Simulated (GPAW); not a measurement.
Runs of GPAW 26.7.0 on Hf. The structure is cubic, space group Fm-3m (No. 225). Conventional cell: a = 4.440 Å, b = 4.440 Å, c = 4.440 Å, α = 90.00°, β = 90.00°, γ = 90.00°. Hf (site symmetry m-3m) is surrounded by 12 Hf at 3.14 Å. This isn't the form of Hf at room conditions, which is hcp.

| task | level | potentials or basis | spin | U | cell | smearing | smearing order | optimizer | fmax | max steps | convergence | gap on the mesh (eV) | pressure (GPa) | relaxed volume (Å³/atom) |
| --- | --- | --- | --- | --- | --- | --- | --- | --- | --- | --- | --- | --- | --- | --- |
| single point | PBEsol+U | PAW data sets generated in the run's folder for this functional, pw | off | Hf d U = 4.5 eV | cell strained at random at fixed volume | methfessel-paxton 0.2 eV | 1 | - | - | - | - | none | (b) | - |
| relaxation of cell and atoms | PBEsol | PAW data sets generated in the run's folder for this functional, pw | off | - | relaxed | fermi-dirac 0.05 eV | - | BFGS | 0.02 eV/Å | 60 | density=1e-05 forces=0.0001 | none | 0.0 | 21.64 |
| single point | PBEsol | PAW data sets generated in the run's folder for this functional, pw | off | - | as given | gaussian 0.02 eV | - | - | - | - | - | none | -1.4 | - |
| density of states | r2SCAN+U | GPAW PAW data sets (gpaw-data 1.2.1), pw | off | Hf d U = 1 eV | as given | fermi-dirac 0.05 eV | - | - | - | - | - | none | 7.6 | - |
| band structure | LDA | the program's PAW data sets (release 1.2.1) made for this functional, pw | off | - | as given | fermi-dirac 0.05 eV | - | - | - | - | - | - | -5.4 | - |
| electron localisation function | SCAN+U | GPAW PAW data sets (gpaw-data 1.2.1), pw | collinear, ferromagnetic start | Hf d U = 8 eV | as given | fermi-dirac 0.05 eV | - | - | - | - | - | none | 34.8 | - |
| relaxation of cell and atoms | PBEsol+D3(BJ) | PAW data sets generated in the run's folder for this functional, pw | off | - | relaxed | fermi-dirac 0.05 eV | - | BFGS | 0.02 eV/Å | 60 | density=1e-05 forces=0.0001 | none | 0.1 | (a) |
| single point | PBEsol | PAW data sets generated in the run's folder for this functional, pw | off | - | as given | fermi-dirac 0.05 eV | - | - | - | - | - | none | -1.2 | - |

Alike in all rows: k mesh 10 × 10 × 10; cutoff (eV) 600.

Q: Fill in the values left out.

A: (a) 20.88; (b) 18.4.

Caveats: the U is typed as a test and isn't derived for this compound (some runs); U without spin polarisation on a metal has little footing (some runs); the real-space grid changes only in steps as the cell moves (some runs); the PAW data sets were made with another functional, which shifts forces and pressure a little (some runs); this smearing can pin the Fermi level at a band edge (some runs); the pressure on the cell as given is tens of GPa (some runs); pairwise dispersion overbinds metals, which lowers pressure and volume (some runs).

A k mesh can miss the band edges, and the runs leave out spin-orbit coupling on Hf.

A gap of «none» marks a metal or a gap under the smearing width.

Not every run made on this cell is shown here.

Cost: 8 timed runs behind this took 10 s to 2.4 min of wall time each (median 28 s), on one thread of AMD EPYC 7R43 (Zen 3) or Arm Neoverse V2. Of these: PBEsol single point (2 runs), 10 to 20 s each; PBEsol cell relaxation, 26 s; LDA band structure, 28 s; PBEsol+D3(BJ) cell relaxation, 28 s; PBEsol+U single point, 82 s. Each time covers all that its run computed. The hosts were shared with other jobs, which can slow a run.
